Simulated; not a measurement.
# ZnO, one cell by several methods

```
Zn O
1.0
     3.24940   -0.01625   -0.01625
    -1.63877    2.82219   -0.00595
    -0.02602   -0.02602    5.20380
Zn O
2 2
Direct
  0.33333 0.66667 0.00000
  0.66667 0.33333 0.50000
  0.33333 0.66667 0.38210
  0.66667 0.33333 0.88210
```

Atoms are numbered in the order listed.

The geometry is COD entry 9004178, unchecked; take it as a test cell. The listed cell was then made from it by scaling, straining or moving an atom.

All numbers are computed: DFT, LDA, PAW with the program's default frozen-core files, scalar-relativistic; DFT, LDA, all-electron PAW with datasets made for the crystal, scalar-relativistic; DFT, LDA, all-electron LAPW, scalar-relativistic.

For PAW: a Γ-centred 8×8×5 k mesh, Fermi–Dirac smearing of 0.01 eV, cutoff 420 eV, no spin polarisation; the PAW files were made with PBE, and the program remakes their frozen cores for this functional. The crystal-made all-electron datasets (AE datasets) take a cutoff of 460 eV at this cell. LAPW targets a basis error of 0.5 meV/atom. The runs share mesh, smearing and spin set-up. Plane-wave (PAW) pressures include the program's estimate of the Pulay term.

Stress and pressure are positive in compression.

The change that made this cell: equal xy, yz and zx engineering shear strains of -1 %.

```
                                               quantity     PAW  AE datasets    LAPW
                                         pressure (GPa)   -7.03        -7.01   -7.01
                                        stress xx (GPa)   -7.24        -7.21   -7.21
                                        stress zz (GPa)   -6.60        -6.60   -6.60
                                        stress yz (GPa)    0.56         0.56    0.56
                                        stress xz (GPa)    0.56         0.56    0.56
                                        stress xy (GPa)    0.86         0.87    0.87
                                 force on Zn1, x (eV/Å)   0.097        0.098   0.098
                                 force on Zn2, z (eV/Å)   0.039        0.040   0.040
                                  force on O3, z (eV/Å)  -0.039       -0.040  -0.040
                                  force on O4, x (eV/Å)  -0.107       -0.108  -0.108
                                          band gap (eV)   0.716        0.728   0.728
largest principal field gradient Vzz at Zn2 (10²¹ V/m²)    0.81         0.78       –
 largest principal field gradient Vzz at O3 (10²¹ V/m²)   -0.45        -0.44       –
 largest principal field gradient Vzz at O4 (10²¹ V/m²)   -0.39        -0.39       –
```

PAW's pressure differs from the LAPW value by -0.02 GPa.

Cost: 3 timed runs behind this (inputs of 4 atoms) took 8.7 s to 2.3 min of wall time each, on one thread of Intel Xeon 6975P-C (Granite Rapids). Launch command: `dft run input.yaml --threads 1 --pin off --max-ram 4096MiB --backend cpu --events-out ev --progress --plain --runs-dir out`. The hosts were shared, and the program was a development build.
